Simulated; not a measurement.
RbBiS2

```
Rb Bi S
1.0
     2.07775    1.19959    7.71385
    -2.07775    1.19959    7.71385
     0.00000   -2.39917    7.71385
Rb Bi S
1 1 2
Direct
  0.50000 0.50000 0.50000
  0.00000 0.00000 0.00000
  0.73385 0.73385 0.73385
  0.26615 0.26615 0.26615
```

Atom numbers follow the list: Rb1, Bi2, S3, S4.

Structure from Materials Project entry mp-30041 (possibly hypothetical), not relaxed further.

No spin–orbit coupling, which matters for the heavy atoms here.

All numbers are computed: DFT, PBEsol, all-electron LAPW, scalar-relativistic; DFT, PBEsol, PAW with the program's default frozen-core files, scalar-relativistic; DFT, PBEsol, all-electron PAW with datasets made for the crystal, scalar-relativistic.

For LAPW: a Γ-centred 8×8×8 k mesh, Fermi–Dirac smearing of 0.03 eV, basis error target 1 meV/atom, no spin polarisation. PAW takes a cutoff of 420 eV at this cell (files made with PBE, cores remade for this functional). The crystal-made all-electron datasets (AE datasets) take a cutoff of 240 eV at this cell. The runs share mesh, smearing and spin set-up. Values come from LAPW unless marked.

Spin–orbit coupling is left out, which moves gradients at and beside heavy atoms by some per cent and at worst by a factor of two.

```yaml
Smallest_direct_gap_on_the_path: 1.68 eV
Stress_xx_yy_zz_compression_positive: -1.15, -1.15, -1.27 GPa
Löwdin_charges_with_0.16_e_of_the_cell_spilling_out_of_the_atomic_basis_so_their_sizes_and_signs_hang_on_that_basis: Rb1 0.72, Bi2 0.80, S3 -0.68 e
Field_gradients_Vzz_crystal-made_datasets: Rb1 -5.25 (η = 0.00), Bi2 2.38 (η = 0.00), S3 -1.39 (η = 0.00) in 10²¹ V/m²
Largest_force: 0.031 eV/Å on S3
Pressure_at_this_cell: -1.19 GPa
Volume_per_atom: 28.84 Å³
```

Band gap: what does the calculation give?

1.29 eV, indirect from the line T (0.5, 0.5, 0.5)–H2 (0.817, 0.183, 0.5) to T (0.5, 0.5, 0.5).

Predict this quantity. Bader charges (from the PAW run).

Rb1 +0.77, Bi2 +1.27, S3 -1.02 e.

Time and hardware: 3 timed runs behind this (inputs of 4 atoms) took 20 to 49 s of wall time each, on one thread of Intel Xeon 6975P-C (Granite Rapids). Launch command: `dft run input.yaml --threads 1 --pin off --max-ram 4096MiB --backend cpu --events-out ev --progress --plain --runs-dir out`. The hosts were shared, so the times are rough. The program was a development build.
